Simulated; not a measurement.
**One structure type, several compounds**

The calculation used an electronic-structure code, DFT, PBEsol, all-electron LAPW, scalar-relativistic.

All compounds have space group Pm-3m with 2 atoms in the primitive cell. V0, B0 and B0′ come from third-order Birch–Murnaghan fits to pressures at five volumes, with shape and internal coordinates held; prototypes and MP cells needn't be known phases. No run is spin-polarised.

Where a row has no spin, whether a magnetic state lies lower isn't shown here.

No spin–orbit coupling, which matters for the heavy atoms here.

CdAg: Cd 1b (0.500 0.500 0.500), Ag 1a (0.000 0.000 0.000); COD 9008796, reported; 12×12×12 mesh, smearing 0.05 eV; no spin
CuPd: Cu 1a (0.000 0.000 0.000), Pd 1b (0.500 0.500 0.500); COD 9008813, reported; 14×14×14 mesh, smearing 0.05 eV; no spin
CaCd: Ca 1a (0.000 0.000 0.000), Cd 1b (0.500 0.500 0.500); MP-relaxed cell mp-1073; 10×10×10 mesh, smearing 0.05 eV; no spin
GaIr: Ga 1a (0.000 0.000 0.000), Ir 1b (0.500 0.500 0.500); COD 1523837, reported; 12×12×12 mesh, smearing 0.05 eV; no spin
ScAg: Sc 1b (0.500 0.500 0.500), Ag 1a (0.000 0.000 0.000); COD 1509537, reported; 10×10×10 mesh, smearing 0.05 eV; no spin
NbRu: Nb 1a (0.000 0.000 0.000), Ru 1b (0.500 0.500 0.500); COD 1523398, reported; 11×11×11 mesh, smearing 0.03 eV; no spin

Q: Order the compounds by bulk modulus, lowest first.
A. GaIr
B. ScAg
C. NbRu
D. CuPd
E. CaCd
F. CdAg

A: E (36 GPa), B (92 GPa), F (96 GPa), D (185 GPa), A (243 GPa), C (255 GPa).

Run times: 50 timed runs behind this (inputs of 2 atoms) needed 9.6 to 51 s of wall time each (median 19 s), on one thread of various AMD EPYC, Arm Neoverse and Intel Xeon processors (where recorded). Launch command of the longest: `dft run input.yaml --threads 1 --pin off --max-ram 3072MiB --backend cpu --events-out ev --progress --plain --runs-dir out`. Some hosts were shared, and the program was a development build.
